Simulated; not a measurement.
Runs of the program on InBi. The structure is tetragonal, space group P4/nmm (No. 129). Conventional cell: a = 4.959 Å, b = 4.959 Å, c = 4.840 Å, α = 90.00°, β = 90.00°, γ = 90.00°. Bi (site symmetry 4mm) has 4 In at 3.12 Å as nearest neighbours. Around In (site symmetry -4m2) lie 4 Bi at 3.12 Å and 4 In at 3.51 Å.

| task | level | potentials or basis | spin | cell | cutoff (eV) | points for each segment of the path | gap on the mesh (eV) | pressure (GPa) | largest force (eV/Å) |
| --- | --- | --- | --- | --- | --- | --- | --- | --- | --- |
| single point | PBE | built-in PAW | off | as given | 800 | - | none | 1.9 | 0.12 |
| band structure | LDA | built-in PAW | SOC, no magnetisation | as given | 420 | 14 | none | -1.4 | 0.12 |
| band structure | PBE | built-in PAW | SOC, no magnetisation | as given | 420 | 14 | none | 2.8 | (b) |
| relaxation of cell and atoms | r2SCAN+rVV10 | built-in PAW | off | relaxed | 500 | - | - | 0.0 | - |
| band structure | PBEsol | built-in PAW | SOC, no magnetisation | as given | 420 | 14 | none | 0.0 | 0.01 |
| band structure | BLYP | built-in PAW | off | as given | 420 | 14 | none | (a) | 0.05 |

Alike in all rows: k mesh 6 × 6 × 6; smearing fermi-dirac 0.05 eV.

Task: Fill in the values left out.

Result: (a) 5.7; (b) 0.11.

Caveats: the PAW data sets come from PBE, with cores solved anew for the run's functional, which leaves a small shift of forces and pressure (some runs); spin-orbit coupling is left out, which moves the levels of the heavy elements (some runs); the plane-wave basis is chosen anew once the cell has moved, so the energies of steps on either side of that aren't comparable (some runs).

A k mesh can miss the band edges, and rows without SOC leave out spin-orbit coupling on Bi, In.

A gap of «none» marks a metal or a gap under the smearing width.

Cost: 6 timed runs behind this (inputs of 4 atoms) took 9 s to 3.1 min of wall time each (median 95 s), on 2 threads of Arm Neoverse V2. Of these: PBE single point, 9 s; BLYP band structure, 13 s; PBEsol band structure with spin-orbit coupling, 1.9 min; PBE band structure with spin-orbit coupling, 2 min; LDA band structure with spin-orbit coupling, 3.1 min. Launch command: `dft run input.yaml --threads 2 --pin off --max-ram 5120MiB --backend cpu --events-out ev --progress --plain --runs-dir out`. This isn't a like-for-like benchmark. The hosts were shared, and the program was a development build.
